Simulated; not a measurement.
# GaP: stiffness from a series of strains

```yaml
crystal:
  lattice:
    - [0.00000, 2.72525, 2.72525]
    - [2.72525, 0.00000, 2.72525]
    - [2.72525, 2.72525, 0.00000]
  atoms:
    - { symbol: Ga, position: [0.00000, 0.00000, 0.00000] }
    - { symbol: P, position: [0.75000, 0.75000, 0.75000] }
```

Atoms are numbered in the order listed.

The cell is COD entry 9008846, as deposited and not checked against the literature; nothing was relaxed.

These are results of an electronic-structure code, DFT, PBEsol, all-electron LAPW, scalar-relativistic, not measurements.

Numerical set-up: a Γ-centred 12×12×12 k mesh, Fermi–Dirac smearing of 0.08 eV, basis error target 0.5 meV/atom, no spin polarisation.

The strain is applied along the Cartesian axes of the cell as listed (γ is the engineering shear, twice εxy = εyz = εzx). Fractional coordinates are held (clamped ions).

σ is the change of stress from the unstrained cell, whose pressure is -0.57 GPa (positive in compression); in σ tension is positive, so slopes are stress–strain coefficients at that pressure.

Only quantities that a quadratic follows smoothly over the whole series are listed; rougher ones are left out.

```
      γ  σxy (GPa)
-0.0200      -1.86
 0.0000       0.00
 0.0100       0.87
 0.0200       1.71
```

(1) Fit the series and read off the stiffness at zero strain.

(2) One run, at γ = -0.0100, is withheld. Predict its row.

## Answers

(1) Least-squares fits y = p0 + p1 x + p2 x² to the rows give σxy (GPa): p1 = 89.2, p2 = -180. So C44 (clamped ions) = 89 GPa.

(2) The fits give -0.91; the run gave -0.91.

Run times: 5 timed runs behind this (inputs of 2 atoms) needed 40 to 77 s of wall time each (median 75 s), on one thread of Arm Neoverse V1 or Arm Neoverse V2. Launch command: `dft run input.yaml --threads 1 --pin off --max-ram 3072MiB --backend cpu --events-out ev --progress --plain --runs-dir out`. The hosts were shared, so the times are rough. The program was a development build.
